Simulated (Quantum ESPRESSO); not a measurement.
# Cu2O (Cuprite) (Pn-3m) in Quantum ESPRESSO: a series of runs, part 2 of 2

Quantum ESPRESSO 7.5. Earlier steps stand in the parts before.

### Step 6. Single point, LDA+U

File pw.in:

```
&CONTROL
  calculation = 'scf'
  prefix = 'pwscf'
  outdir = './tmp'
  pseudo_dir = './pseudo'
  tprnfor = .true.
  tstress = .true.
  disk_io = 'nowf'
/
&SYSTEM
  ibrav = 0
  nat = 6
  ntyp = 2
  ecutwfc = 55
  ecutrho = 440
  nbnd = 41
  input_dft = 'pz'
  occupations = 'smearing'
  smearing = 'fd'
  degauss = 0.00367493
/
&ELECTRONS
  conv_thr = 1.2d-09
  electron_maxstep = 120
  mixing_beta = 0.3
/
ATOMIC_SPECIES
Cu    63.5460 Cu.paw.z_11.ld1.psl.v1.0.0-low.upf
O     15.9990 O.pbe-n-kjpaw_psl.0.1.UPF
CELL_PARAMETERS bohr
   8.0502332909    0.0000000000    0.0000000000
   0.0000000000    8.0502332909    0.0000000000
   0.0000000000    0.0000000000    8.0502332909
ATOMIC_POSITIONS bohr
Cu     6.0376749682    2.0125583227    6.0376749682
Cu     6.0376749682    6.0376749682    2.0125583227
Cu     2.0125583227    6.0376749682    6.0376749682
Cu     2.0125583227    2.0125583227    2.0125583227
O      4.0251166455    4.0251166455    4.0251166455
O      0.0000000000    0.0000000000    0.0000000000
K_POINTS automatic
6 6 6 0 0 0
HUBBARD {ortho-atomic}
U Cu-3d 8.0
```

Potentials or basis: SSSP 1.3 efficiency PBE.

On the command line:

```console
$ OMP_NUM_THREADS=1 pw.x -in pw.in > pw.out
```

pw.out:

```text
This program is part of the open-source Quantum ESPRESSO suite
     for quantum simulation of materials; please cite
         "P. Giannozzi et al., J. Phys.:Condens. Matter 21 395502 (2009);
         "P. Giannozzi et al., J. Phys.:Condens. Matter 29 465901 (2017);
         "P. Giannozzi et al., J. Chem. Phys. 152 154105 (2020);
     in publications or presentations arising from this work. More details at

     file Cu.paw.z_11.ld1.psl.v1.0.0-low.upf: wavefunction(s)  4S 3D renormalized
     file O.pbe-n-kjpaw_psl.0.1.UPF: wavefunction(s)  2P renormalized

     IMPORTANT: XC functional enforced from input :
     Exchange-correlation= PZ
                           (   1   1   0   0   0   0   0)
     Any further DFT definition will be discarded
     Please, verify this is what you really want

     Message from routine setup:
     using ibrav=0 with symmetry is DISCOURAGED, use correct ibrav instead

     G-vector sticks info
     --------------------
     sticks:   dense  smooth     PW     G-vecs:    dense   smooth      PW
     Sum        2253    1129    341                81217    28671    4697

     Using Slab Decomposition

     bravais-lattice index     =            0
     lattice parameter (alat)  =       8.0502  a.u.
     unit-cell volume          =     521.7055 (a.u.)^3
     number of atoms/cell      =            6
     number of atomic types    =            2
     number of electrons       =        56.00
[... 354 lines left out ...]
       0.994 -0.001  0.001  0.000  0.002
      -0.001  0.957  0.033 -0.002 -0.033
       0.001  0.033  0.957 -0.002  0.033
       0.000 -0.002 -0.002  0.994 -0.000
[... 216 lines left out ...]
   -11.8328 -11.1899  -0.0330  -0.0330   0.0635   1.8847   1.9406   1.9406
     2.3646   2.4616   2.4616   2.6196   2.7854   2.7854   2.8157   2.8603
     3.3531   3.3531   3.3842   3.3899   3.4768   3.5399   3.7260   3.7260
     5.5288   5.7746   5.7746   6.0058  10.0733  10.8528  10.8528  11.9934
    12.9576  12.9576  16.0151  16.4823  21.1821  21.1821  21.6325  21.8196
    22.6365

          k =-0.5000-0.5000-0.5000 (  3544 PWs)   bands (ev):

   -11.8809 -11.1321  -0.0808  -0.0808  -0.0808   2.3043   2.3043   2.3043
     2.3334   2.3334   2.3334   2.5641   2.5641   2.7699   2.7699   2.7699
     3.3767   3.3767   3.3767   3.4393   3.4393   3.4393   3.5248   3.5248
     5.3843   5.9929   5.9929   5.9929  10.4775  10.4775  10.4775  12.8144
    12.8144  12.8144  15.1063  15.8107  21.9318  21.9318  23.0535  23.0535
    23.0535

     the Fermi energy is     7.3353 ev

!    total energy              =    -912.97079727 Ry
     total all-electron energy =    -13518.183646 Ry
     estimated scf accuracy    <          7.8E-10 Ry
     smearing contrib. (-TS)   =      -0.00000006 Ry
     internal energy E=F+TS    =    -912.97079721 Ry

     The total energy is F=E-TS. E is the sum of the following terms:
     one-electron contribution =    -198.49260788 Ry
     hartree contribution      =     169.37613535 Ry
     xc contribution           =    -190.88710378 Ry
     ewald contribution        =    -334.50075930 Ry
     Hubbard energy            =       0.30347896 Ry
     one-center paw contrib.   =    -358.76994056 Ry

     convergence has been achieved in  13 iterations

     Forces acting on atoms (cartesian axes, Ry/au):

     atom    1 type  1   force =    -0.00000000    0.00000000   -0.00000000
     atom    2 type  1   force =     0.00000000   -0.00000000   -0.00000000
     atom    3 type  1   force =     0.00000000   -0.00000000    0.00000000
     atom    4 type  1   force =    -0.00000000   -0.00000000    0.00000000
     atom    5 type  2   force =     0.00000000    0.00000000    0.00000000
     atom    6 type  2   force =     0.00000000    0.00000000    0.00000000

     Total force =     0.000000     Total SCF correction =     0.000000

     Computing stress (Cartesian axis) and pressure

          total   stress  (Ry/bohr**3)                   (kbar)     P=       -4.75
  -0.00003232   0.00000000   0.00000000           -4.75        0.00        0.00
   0.00000000  -0.00003232   0.00000000            0.00       -4.75        0.00
   0.00000000   0.00000000  -0.00003232            0.00        0.00       -4.75

=------------------------------------------------------------------------------=
   JOB DONE.
=------------------------------------------------------------------------------=
```

Results:

| Item | Value |
| --- | --- |
| Free energy | -12421.6005 eV |
| Pressure | -0.5 GPa |
| Band gap on the k mesh | 1.05 eV, direct |

Eigenvalues of the final occupation matrices:
```csv
site,spin,trace,eigenvalues
Cu 1 3d,each,4.86,0.89 0.99 0.99 1.00 1.00
Cu 2 3d,each,4.86,0.89 0.99 0.99 1.00 1.00
Cu 3 3d,each,4.86,0.89 0.99 0.99 1.00 1.00
Cu 4 3d,each,4.86,0.89 0.99 0.99 1.00 1.00
```

Caveat: the potentials were made for another functional, which shifts forces and pressure.

### Step 7. Overview

| U | gap on the mesh (eV) | pressure (GPa) |
| --- | --- | --- |
| Cu d U = 3 eV | 0.75 | -5.5 |
| Cu d U = 4 eV | 0.81 | -4.6 |
| Cu d U = 5 eV | 0.87 | -3.6 |
| Cu d U = 6 eV | 0.93 | -2.6 |
| Cu d U = 8 eV | 1.05 | -0.5 |

Alike in all rows: task single point; level LDA+U; potentials or basis SSSP 1.3 efficiency PBE; no spin polarisation; cell as given; k mesh 6 × 6 × 6; cutoff (eV) 748; smearing fermi-dirac 0.05 eV.

On the cell as given the gap runs from 0.75 eV (LDA+U) to 1.05 eV (LDA+U).

Caveats: the potentials were made for another functional, which shifts forces and pressure.

Total energies depend on the potentials used, so only differences within one code and one set of settings carry meaning.

### Step 8. How close it comes

Step 2. Against the measured gap of Cu2O, 2.17 eV (direct; quoted in “Importance of surface oxygen vacancies for ultrafast hot carrier relaxation and transport in Cu2O”, 2021, arxiv:2103.03167), the calculated 0.75 eV is off by -1.42 eV. So large a miss can be the level of theory's own, or it may mean another phase, state or a wrong row. The value is that of LDA+U on a finite k mesh, which can miss the band edges, without temperature or zero-point motion.

Step 3. Against the measured gap of Cu2O, 2.17 eV (direct; quoted in “Importance of surface oxygen vacancies for ultrafast hot carrier relaxation and transport in Cu2O”, 2021, arxiv:2103.03167), the calculated 0.81 eV is off by -1.36 eV. So large a miss can be the level of theory's own, or it may mean another phase, state or a wrong row. The value is that of LDA+U on a finite k mesh, which can miss the band edges, without temperature or zero-point motion.

Step 4. Measured gap of Cu2O: 2.17 eV (direct; quoted in “Importance of surface oxygen vacancies for ultrafast hot carrier relaxation and transport in Cu2O”, 2021, arxiv:2103.03167). This calculation gives 0.87 eV (-1.30 eV). So large a miss can be the level of theory's own, or it may mean another phase, state or a wrong row. The value is that of LDA+U on a finite k mesh, which can miss the band edges, without temperature or zero-point motion.

Step 5. Measured gap of Cu2O: 2.17 eV (direct; quoted in “Importance of surface oxygen vacancies for ultrafast hot carrier relaxation and transport in Cu2O”, 2021, arxiv:2103.03167). This calculation gives 0.93 eV (-1.24 eV). So large a miss can be the level of theory's own, or it may mean another phase, state or a wrong row. The value is that of LDA+U on a finite k mesh, which can miss the band edges, without temperature or zero-point motion.

Step 6. Measured gap of Cu2O: 2.17 eV (direct; quoted in “Importance of surface oxygen vacancies for ultrafast hot carrier relaxation and transport in Cu2O”, 2021, arxiv:2103.03167). This calculation gives 1.05 eV (-1.12 eV). So large a miss can be the level of theory's own, or it may mean another phase, state or a wrong row. The value is that of LDA+U on a finite k mesh, which can miss the band edges, without temperature or zero-point motion.
